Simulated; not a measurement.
# AgI: pressure up to the limit of the methods

The task here is to estimate one member of a computed series from the others.

Method: DFT, LDA, PAW with the program's default frozen-core files, scalar-relativistic.

1 further run of the same task is left out (it didn't finish).

## Starting point

The structure is cubic, space group Fm-3m (No. 225). The conventional cell has a = 6.169 Å, b = 6.169 Å, c = 6.169 Å, α = 90.00°, β = 90.00°, γ = 90.00°. Around Ag (site symmetry m-3m) lie 6 I at 3.08 Å. Around I (site symmetry m-3m) lie 6 Ag at 3.08 Å.

Structure file:

```cif
data_structure
_symmetry_space_group_name_H-M 'P 1'
_symmetry_Int_Tables_number 1
_cell_length_a 4.3621
_cell_length_b 4.3621
_cell_length_c 4.3621
_cell_angle_alpha 60.000
_cell_angle_beta 60.000
_cell_angle_gamma 60.000
_cell_volume 58.69
loop_
_atom_site_label
_atom_site_type_symbol
_atom_site_fract_x
_atom_site_fract_y
_atom_site_fract_z
_atom_site_occupancy
Ag1 Ag 0.00000 0.00000 0.00000 1
I1 I 0.50000 0.50000 0.50000 1
```

Whether this phase is the stable one at these pressures isn't tested.

Atoms are numbered in the order of the input: Ag1, I2.

The first run:

File input.yaml:

```yaml
crystal:
  lattice:
    - [0.0, 3.0845, 3.0845]
    - [3.0845, 0.0, 3.0845]
    - [3.0845, 3.0845, 0.0]
  atoms:
    - { symbol: Ag, position: [0.0, 0.0, 0.0] }
    - { symbol: I, position: [0.5, 0.5, 0.5] }
kpoints:
  mp_grid: { grid: [8, 8, 8] }
scf:
  occupations: { method: fermi_dirac, width: 0.03 }
hamiltonian:
  xc: lda
  pseudopotentials: { kind: paw }
output:
  forces: true
  stress: true
relax:
  f_tol: 0.01
  max_steps: 30
```

Run with:

```bash
$ dft run input.yaml --threads 1 --pin off --max-ram 2048MiB --backend cpu --events-out ev --progress --plain --runs-dir out
```

Steps of the session up to this table: Atoms relaxed at the given volume, PAW; Volume scaled by 1, PAW; Atoms relaxed at 0.65 of the volume, PAW; Volume scaled by 0.65, PAW; Atoms relaxed at 0.55 of the volume, PAW; Volume scaled by 0.55, PAW; Atoms relaxed at 0.5 of the volume, PAW; Volume scaled by 0.5, PAW.

One table of the session follows, with a row left open; its other results are not shown here.

```
method  volume over the first  volume (Å³/atom)  pressure (GPa)
   PAW                      1            29.346           -5.22
   PAW                   0.65            19.075           35.85
   PAW                   0.55            16.141           86.73
   PAW                    0.5                 ?               ?
```

Estimate the missing values for PAW, 0.5.

The run gave: volume (Å³/atom): 14.673; pressure (GPa): 133.58. In the column «volume (Å³/atom)» it is the lowest.

To keep in mind: Warnings in the runs' records: stress scf threshold loose, gradients without spin orbit.

Cost: 8 timed runs behind this (inputs of 2 atoms) took 1.4 to 5.4 s of wall time each (median 3.2 s), on one thread of Arm Neoverse V1. The hosts were shared with other jobs. The program was a development build.
